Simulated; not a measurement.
**HfO2: the effect of functional**

Crystal: HfO2.

```xyz
6
Lattice="3.5580 0.0000 0.0000 0.0000 3.5580 0.0000 0.0000 0.0000 5.1719" Properties=species:S:1:pos:R:3 pbc="T T T"
Hf    0.0000    0.0000    0.0000
Hf    1.7790    1.7790    2.5859
O     0.0000    1.7790    1.0199
O     1.7790    0.0000    1.5660
O     1.7790    0.0000    4.1519
O     0.0000    1.7790    3.6059
```

Measurements of this composition are mostly on another form, of space group No. 14.

Alike in all runs:

```yaml
Program: an electronic-structure code
Task: band structure
Potentials_or_basis: all-electron LAPW, scalar-relativistic
Cutoff: 409 eV (chosen from the basis error)
Basis_error_allowed: 0.002 eV/atom
k_mesh: 8 × 8 × 5
Occupations: fermi-dirac, width 0.05 eV
Spin: no spin polarisation
```

```tsv
functional	gap on the mesh (eV)	pressure (GPa)	largest force (eV/Å)
PBEsol	4.65	1.9	0.09
LDA	4.56	-4.6	0.03
r2SCAN	?	?	?
PBE	4.77	10.0	0.14
```

Problem. What does the run with functional r2SCAN give?

Solution. gap on the mesh 5.31 eV; pressure 4.1 GPa; largest force 0.06 eV/Å.

Caveats: spin-orbit coupling is left out, which moves the levels of the heavy elements.

Wall times with 6 atoms in the input: PBEsol band structure, 19 s; r2SCAN band structure, 20 s; LDA band structure, 20 s; PBE band structure, 21 s. They ran on 4 threads of Intel Xeon 6975P-C (Granite Rapids). Each time covers all that its run computed. The hosts were shared, and the program was a development build.
